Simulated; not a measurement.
**SrGaSi under changes of volume**

One of the cells (23.882 Å³/atom); the others are scaled copies at fixed shape and fractional positions:

```
CELL_PARAMETERS angstrom
4.17958 0.00000 0.00000
-2.08979 3.61962 0.00000
0.00000 0.00000 4.73582
ATOMIC_POSITIONS crystal
Sr 0.00000 0.00000 0.00000
Ga 0.33333 0.66667 0.50000
Si 0.66667 0.33333 0.50000
```

The cell comes from a database or a generator and needn't be the stable form of this composition.

| Item | Value |
| --- | --- |
| Program | unnamed code |
| Functional | PBE |
| Potentials or basis | built-in PAW |
| Cutoff | 420 eV (not typed: the program's choice for these potentials) |
| k mesh | 7 × 7 × 6 |
| Occupations | fermi-dirac, width 0.05 eV |
| Spin | no spin polarisation |

| volume (Å³/atom) | energy over the lowest point (meV/atom) | pressure (GPa) |
| --- | --- | --- |
| 22.449 | 26.95 | 5.1 |
| 22.927 | 14.06 | 3.6 |
| 23.404 | 5.58 | 2.2 |
| 23.882 | 1.05 | 0.9 |
| 24.360 | 0.00 | -0.1 |
| 24.837 | 1.80 | -1.0 |
| 25.315 | ? | ? |

**Question.** What does the run at 25.315 Å³/atom give?

**Answer.** Energy over the lowest point 6.05 meV/atom; pressure -1.8 GPa.

Worked out: A Birch-Murnaghan fit of order 3 (a polynomial in V^(-2/3)) to the other rows has its minimum at 24.29 Å³/atom with B0 = V·E''(V) = 52 GPa and B' = 6.1 at fixed shape and positions, which overstates the stiffness. It gives 6.25 meV/atom at 25.315 Å³/atom, against the run's 6.05, and -dE/dV = -1.9 GPa, against -1.8.

Energies are extrapolated to zero smearing.

Run times: 7 timed runs behind this (PBE single point; inputs of 3 atoms) took 1.2 to 1.8 s of wall time each (median 1.4 s), on 2 threads of Intel Xeon 6975P-C (Granite Rapids). Launch command: `dft run input.yaml --threads 2 --pin off --max-ram 5120MiB --backend cpu --events-out ev --progress --plain --runs-dir out`. The hosts were shared, so the times are rough. The program was a development build.
